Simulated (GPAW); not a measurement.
## TiC: relaxation of cell and atoms with PBEsol

The system is TiC.

```
Ti C
1.0
     0.00000    2.16572    2.16572
     2.16572    0.00000    2.16572
     2.16572    2.16572    0.00000
Ti C
1 1
Direct
  0.00000 0.00000 0.00000
  0.50000 0.50000 0.50000
```

The cell is a database's computed one.

```json
{
  "Program": "GPAW 26.7.0",
  "Task": "relaxation of cell and atoms",
  "Functional": "PBEsol",
  "Potentials or basis": "PAW data sets generated in the run's folder for this functional",
  "Cutoff": "800 eV",
  "Basis": "pw",
  "k mesh": "11 × 11 × 11",
  "Occupations": "fermi-dirac, width 0.05 eV",
  "Spin": "no spin polarisation",
  "Target pressure": "2 GPa",
  "Maxiter": "150",
  "Optimizer": "BFGS",
  "Fmax": "0.02 eV/Å",
  "Max steps": "60",
  "Convergence": "density=1e-05 forces=0.0001"
}
```

| Item | Value |
| --- | --- |
| Relaxed volume | 9.85 Å³/atom |
| Relaxed cell | a = 3.032 Å, b = 3.032 Å, c = 3.032 Å, α = 60.00°, β = 60.00°, γ = 60.00° |
| Space group after relaxing (to 0.05 Å) | Fm-3m (No. 225) |
| Energy change on relaxing (the enthalpy is what falls) | -2.7 meV/atom |
| Ionic steps | 3 |
| Pressure after relaxing | 2.2 GPa |
| Band gap on the k mesh | none (metal or under the smearing width) |

Step by step:
```csv
step,energy change (eV),largest force (eV/Å),pressure (GPa),volume (Å³)
1,0.0000,0.0000,-5.85,20.32
2,-0.0054,0.0000,-3.18,20.10
3,-0.0053,0.0000,2.16,19.70
```

Final structure:
```cif
data_structure
_symmetry_space_group_name_H-M 'P 1'
_symmetry_Int_Tables_number 1
_cell_length_a 3.0316
_cell_length_b 3.0316
_cell_length_c 3.0316
_cell_angle_alpha 60.000
_cell_angle_beta 60.000
_cell_angle_gamma 60.000
_cell_volume 19.70
loop_
_atom_site_label
_atom_site_type_symbol
_atom_site_fract_x
_atom_site_fract_y
_atom_site_fract_z
_atom_site_occupancy
Ti1 Ti 0.00000 0.00000 0.00000 1
C1 C 0.50000 0.50000 0.50000 1
```

Levels at points of the mesh, in eV from the Fermi level:
| k point | band 5 | band 6 | band 7 | band 8 | band 9 | band 10 | band 11 | band 12 |
| --- | --- | --- | --- | --- | --- | --- | --- | --- |
| (0.00, 0.00, 0.00) | -12.57 | 0.62 | 0.62 | 0.62 | 1.68 | 1.68 | 1.68 | 1.75 |

Wall time 48 s on 1 thread of AMD EPYC 7R43 64-Core Processor (Zen 3), with other jobs on the host, peak memory 0.21 GiB.

Caveat: the real-space grid changes only in steps as the cell moves.
